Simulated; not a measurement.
**CaP2Ru2 under changes of volume**

One of the cells (16.256 Å³/atom); the others are scaled copies at fixed shape and fractional positions:

```
Ru Ca P
1.0
    -2.02330    2.02330    4.96367
     2.02330   -2.02330    4.96367
     2.02330    2.02330   -4.96367
Ru Ca P
2 1 2
Direct
  0.25000 0.75000 0.50000
  0.75000 0.25000 0.50000
  0.00000 0.00000 0.00000
  0.36429 0.36429 0.00000
  0.63571 0.63571 0.00000
```

The cell is a database's computed one.

| Property | Result |
| --- | --- |
| Program | unnamed code |
| Functional | PBE |
| Potentials or basis | built-in PAW |
| Cutoff | 420 eV (not typed: the program's choice for these potentials) |
| k mesh | 9 × 9 × 9 |
| Occupations | fermi-dirac, width 0.05 eV |
| Spin | no spin polarisation |

```csv
volume (Å³/atom),energy over the lowest point (meV/atom),pressure (GPa),largest force (eV/Å)
15.281,51.36,14.4,1.334
15.606,26.68,10.0,0.996
15.931,10.48,6.1,0.685
16.256,1.85,2.5,0.397
16.581,0.00,-0.6,0.131
16.906,4.21,-3.4,0.115
17.231,?,?,?
```

Q: What does the run at 17.231 Å³/atom give?

A: Energy over the lowest point 13.83 meV/atom; pressure -6.0 GPa; largest force 0.342 eV/Å.

Worked out: A Birch-Murnaghan fit of order 3 (a polynomial in V^(-2/3)) to the other rows has its minimum at 16.51 Å³/atom with B0 = V·E''(V) = 155 GPa and B' = 4.6 at fixed shape and positions, which overstates the stiffness. It gives 13.84 meV/atom at 17.231 Å³/atom, against the run's 13.83, and -dE/dV = -6.0 GPa, against -6.0.

Energies are extrapolated to zero smearing.

Caveats: forces of over 1 eV/Å show positions far from the minimum, so gaps and moduli don't describe the material at rest (some runs).

Time and hardware: 7 timed runs behind this (PBE single point; inputs of 5 atoms) took 5.5 to 10 s of wall time each (median 6.7 s), on 2 threads of Intel Xeon at 2.7 GHz. Launch command: `dft run input.yaml --threads 2 --pin off --max-ram 5120MiB --backend cpu --events-out ev --progress --plain --runs-dir out`. The hosts were shared with other jobs. The program was a development build.
